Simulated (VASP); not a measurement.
Here is a VASP 6.6.1 calculation.

File INCAR:

```
SYSTEM = NaHF2
PREC     = Accurate       ! precision mode
ENCUT    = 520            ! plane-wave cutoff, eV
EDIFF    = 1E-6           ! SCF threshold, eV
ISMEAR   = 0              ! smearing method
SIGMA    = 0.05           ! smearing width, eV
LREAL    = .FALSE.        ! projectors in reciprocal space
LASPH    = .TRUE.         ! aspherical terms in the spheres
NELM     = 80             ! most SCF steps
ALGO     = Normal         ! electronic algorithm
ISIF     = 2              ! what is computed and relaxed
LWAVE    = .FALSE.        ! write WAVECAR
LCHARG   = .FALSE.        ! write CHGCAR
GGA      = PE             ! functional
```

File KPOINTS:

```
regular mesh
0
G
  9 9 9
  0 0 0
```

POSCAR

```
NaHF2
1.0
    1.7370000000      1.0028574176      4.5833333333
   -1.7370000000      1.0028574176      4.5833333333
    0.0000000000     -2.0057148352      4.5833333333
Na F H
1 2 1
Direct
    0.0000000000      0.0000000000      0.0000000000
    0.5824000000      0.5824000000      0.5824000000
    0.4176000000      0.4176000000      0.4176000000
    0.5000000000      0.5000000000      0.5000000000
```

Potentials or basis: VASP PAW PBE potentials, release 54 (Na_pv, F, H).

Command:

```console
$ cat potpaw_PBE.54/Na_pv/POTCAR potpaw_PBE.54/F/POTCAR potpaw_PBE.54/H/POTCAR > POTCAR
$ mpirun -np 1 vasp_std > vasp.out
```

**Question.** What does it give for the pressure?

**Answer.** 1.9 GPa.

**Question.** What does it give for the band gap on the k mesh?

**Answer.** 6.95 eV, indirect (least direct gap 7.10 eV).

**Question.** Predict the largest force.

**Answer.** 0.361 eV/Å.

Forces on the atoms (eV/Å):
```
Na   0.000  0.000  0.000
F    0.000  0.000  0.361
F    0.000  0.000 -0.361
H    0.000  0.000  0.000
```

Caveat: an odd mesh through Γ misses points on the zone boundary, where band edges often lie. As with any semilocal functional, this PBE gap is likely too small.

The PBE single point behind this (4 atoms in its input) took 63 s of wall time on one MPI rank of AMD EPYC 9R45 (Zen 5). The host was shared, so the time is rough.
